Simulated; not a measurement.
As2O3 (Fd-3m) from a database structure, relaxed with r2SCAN+rVV10 in a plane-wave code: it is cubic, Fd-3m (No. 227); a = 10.922 Å in the conventional setting, 16.29 Å³ an atom. Around As lie 3 O at 1.80 Å; around O lie 2 As at 1.80 Å. The primitive cell holds 20 atoms in 325.72 Å³. No spin polarisation and no zero-point or thermal motion.

Computed values: HSE06 (2×2×2) gives a least gap of 5.40 eV and a least direct gap of 5.47 eV. r2SCAN's ε∞ is 3.22.

(1) What is the density?

(2) At what wavelength does absorption set in by HSE06, excitons left aside?

(3) What refractive index and reflectivity at normal incidence follow, below the gap and above the phonons?

Results:

(1) The cell holds 8 As, 12 O: M = 8×74.922 + 12×15.999 = 791.36 u in V = 325.72 Å³. ρ = 1.66054 × M/V = 1.66054 × 791.36/325.72 = 4.034 g/cm³, for the static r2SCAN+rVV10 lattice.

(2) λ = 1239.84 eV nm/E: 230 nm for the least gap, where it needs phonons and is weak, and 227 nm for direct transitions. That lies in the ultraviolet, so by this gap the crystal is transparent to visible light.

(3) n = √3.22 = 1.794; R = ((n − 1)/(n + 1))² = (0.794/2.794)² = 8.1 % a face.

Spin-orbit coupling is left out.

The meshes of the hybrids are coarse, so their gaps aren't converged to the digits shown.

For a response run the program warns that the ground state's bands aren't all converged, so ε∞ carries an extra error.

Cost: 5 timed runs behind this (inputs of 20 atoms) took 3.3 to 49 s of wall time each (median 14 s), on one NVIDIA H100 GPU, with 2 threads of AMD EPYC 7R13 (Zen 3). Of these: r2SCAN+rVV10 relaxation, 14 s; HSE06 single point, 49 s. This isn't a like-for-like benchmark. The hosts were shared, so the times are rough. The program was a development build.
